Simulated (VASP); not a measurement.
Crystal: SiO2.

```xyz
9
Lattice="4.9158 0.0000 0.0000 -2.4579 4.2572 0.0000 0.0000 0.0000 5.4091" Properties=species:S:1:pos:R:3 pbc="T T T"
Si    2.6068    0.0000    1.8030
Si   -1.3034    2.2576    3.6061
Si    1.1545    1.9996    0.0000
O    -0.2994    1.7633    4.7654
O     1.0805    3.1163    1.1594
O    -0.7811    3.6348    2.9624
O     1.6768    0.6224    0.6437
O     2.1585    2.4939    4.2497
O     3.5384    1.1409    2.4467
```

```yaml
Program: VASP 6.6.1
Task: relaxation of cell and atoms
Functional: PBE
Potentials_or_basis: VASP PAW PBE potentials, release 64 (Si, O)
Cutoff: 600 eV
k_mesh: 6 × 6 × 5
Occupations: gaussian, width 0.03 eV
Spin: no spin polarisation
```

At the start: pressure 7.0 GPa; volume 12.58 Å³/atom.

Q: How do energy, volume and symmetry change on relaxing?

A: Over 25 steps the energy falls by 10.9 meV/atom and the volume is 13.31 Å³/atom (+5.8 %); space group P3_121 (No. 152, to 0.05 Å).

Step by step:
```csv
step,energy change (eV),largest force (eV/Å),pressure (GPa),volume (Å³)
1,0.0000,0.3794,7.02,113.20
2,0.0866,0.6015,-8.39,122.47
3,-0.0866,0.0555,0.01,116.92
4,-0.0866,0.0480,0.13,116.84
5,-0.0873,0.0426,0.12,116.96
6,-0.0889,0.0380,0.08,117.32
7,-0.0904,0.0863,-0.07,118.05
8,-0.0910,0.0595,-0.01,118.12
9,-0.0915,0.0915,0.01,118.22
10,-0.0916,0.1723,0.05,118.41
11,-0.0917,0.1324,0.03,118.32
12,-0.0919,0.1289,0.03,118.35
13,-0.0927,0.1181,0.03,118.45
14,-0.0940,0.0976,0.02,118.65
15,-0.0959,0.0616,0.00,119.05
16,-0.0968,0.0598,-0.14,119.86
17,-0.0969,0.0609,-0.06,119.62
18,-0.0972,0.0373,0.00,119.61
19,-0.0974,0.0657,0.13,119.60
20,-0.0976,0.0500,0.13,119.61
21,-0.0979,0.0079,0.12,119.67
22,-0.0979,0.0115,0.12,119.68
23,-0.0979,0.0085,0.07,119.72
24,-0.0979,0.0103,-0.04,119.79
25,-0.0979,0.0091,-0.02,119.78
```

Final structure:
```yaml
crystal:
  lattice:
    - [5.01457, 0.00000, 0.00000]
    - [-2.50728, 4.34274, 0.00000]
    - [0.00000, 0.00000, 5.50033]
  atoms:
    - { symbol: Si, position: [0.52491, 0.00000, 0.33333] }
    - { symbol: Si, position: [0.00000, 0.52491, 0.66667] }
    - { symbol: Si, position: [0.47509, 0.47509, 0.00000] }
    - { symbol: O, position: [0.15651, 0.41455, 0.87366] }
    - { symbol: O, position: [0.58545, 0.74196, 0.20699] }
    - { symbol: O, position: [0.25804, 0.84349, 0.54032] }
    - { symbol: O, position: [0.41455, 0.15651, 0.12634] }
    - { symbol: O, position: [0.74196, 0.58545, 0.79301] }
    - { symbol: O, position: [0.84349, 0.25804, 0.45968] }
```

Timing: the PBE cell relaxation behind this (9 atoms in its input) needed 6.7 min on 2 MPI ranks of Intel Xeon 6975P-C (Granite Rapids). Launch command: `mpirun -np 2 vasp_std > vasp.out`. The host was shared with other jobs.
